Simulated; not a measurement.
The system is Cu3N.

```
CELL_PARAMETERS angstrom
3.80700 0.00000 0.00000
0.00000 3.80700 0.00000
0.00000 0.00000 3.80700
ATOMIC_POSITIONS crystal
Cu 0.00000 0.00000 0.50000
Cu 0.00000 0.50000 0.00000
Cu 0.50000 0.00000 0.00000
N 0.00000 0.00000 0.00000
```

Base run:

- Program: an electronic-structure code
- Functional: PBEsol
- Potentials or basis: all-electron LAPW, scalar-relativistic
- Cutoff: 410 eV (chosen from the basis error)
- Basis error allowed: 0.002 eV/atom
- k mesh: 7 × 7 × 7
- Occupations: fermi-dirac, width 0.05 eV
- Spin: no spin polarisation

Its results: pressure -4.2 GPa.

Problem. The run is repeated on the same cell with these changes: functional from PBEsol to PBE. What comes out?

Solution. Pressure 1.8 GPa.

PBE binds less tightly than PBEsol, so the same cell stands under more pressure.

Wall time of the runs with 4 atoms in the input: PBEsol band structure, 17 s; PBE band structure, 17 s. They ran on 2 threads of Arm Neoverse V2. This isn't a like-for-like benchmark. The hosts were shared, so the times are rough. The program was a development build.
